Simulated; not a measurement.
## A film clamped to a substrate in SiO2

The calculation used an electronic-structure code, DFT PBE+D3(BJ), scalar-relativistic, plane waves, PAW. The runs took a 420 eV cutoff, a Γ-centred 6×6×4 mesh and Gaussian smearing (0.05 eV). No spin polarisation. Energies are free energies at this smearing, counted from the undisturbed cell; pressure is positive in compression.

The starting cell (relaxed at this level):

```xyz
9
Lattice="4.9153 0.0000 0.0000 -2.4576 4.2568 0.0000 0.0000 0.0000 5.4221" Properties=species:S:1:pos:R:3 pbc="T T T"
Si    2.2911    0.0000    3.6147
Si   -1.1456    1.9842    1.8074
Si    1.3121    2.2726    0.0000
O     0.3387    1.7459    1.1941
O     0.7763    3.6771    4.8088
O    -1.1150    3.0905    3.0015
O     1.3426    1.1663    4.2280
O     2.7964    2.5109    0.6133
O     3.2339    0.5796    2.4206
```

The cell (9 atoms, V0 = 113.45 Å³) is strained by p along both x and y and by q along z, fractional coordinates fixed. τp = (1/V0) ∂E/∂p = (σxx + σyy)(1 + p)(1 + q) and τq = (1/V0) ∂E/∂q = σzz(1 + p)², with tension positive.

| p | q | ΔE (meV/atom) | τp (GPa) | τq (GPa) |
| --- | --- | --- | --- | --- |
| 0.000 | 0.000 | 0.00 | 0.02 | 0.02 |
| -0.025 | 0.000 | 21.96 | -22.95 | -7.48 |
| 0.025 | 0.000 | 19.67 | 19.44 | 6.40 |
| 0.000 | -0.025 | 7.48 | -7.28 | -7.75 |
| 0.000 | 0.025 | 7.06 | 6.58 | 7.05 |

**Question.** Get the second derivatives of the energy density.

**Answer.** Central differences give A = ∂τp/∂p = 848 GPa (C11 + C22 + 2 C12), C = ∂τq/∂q = 296 GPa (C33) and the cross term B = ∂τq/∂p = 278 GPa (C13 + C23); ∂τp/∂q = 277 GPa must equal B, and any difference shows higher-order terms. The ions are clamped.

**Question.** A film of this crystal grows with z along the normal on a substrate that imposes p. How does its thickness respond, and what does the misfit cost?

**Answer.** Count p and q from the stress-free cell. A free surface needs τq = 0, so q = −(B/C) p = -0.94 p. The energy density left is (A − B²/C) p²/2 = M p², with the biaxial modulus M = 294 GPa; a misfit of 1 % costs 2.31 meV/atom, against 3.34 meV/atom if the thickness were held.

Forces appear on the atoms along this scan, and letting them relax would lower the energy and soften the response.

Cost: 25 runs of about 1.5 core-minutes in all, on Intel Xeon 6975P-C (Granite Rapids) (shared hosts).

The large moduli and the strong coupling between in-plane strain and thickness measure the resistance of the Si–O bonds, not the compliance of the quartz framework. With fractional coordinates fixed, strain must stretch or compress these stiff, partly covalent bonds and distort the SiO4 tetrahedra. Real quartz deforms largely by rotating nearly rigid tetrahedra and bending the soft Si–O–Si hinges, so it is far more compliant and has a much weaker Poisson response. The thickness ratio of -0.94 is therefore an artefact of the suppressed internal motion and should not be used to predict the out-of-plane strain of a real film. The same applies to the sizeable energy saving from freeing the thickness, which would probably be a much smaller fraction of the misfit cost in a relaxed framework. Compression costs more than equal extension along both strain paths, as expected from the steepening repulsion at short bond lengths. The misfit energy alone does not establish a critical thickness, which also depends on the energetics of dislocations or cracks.
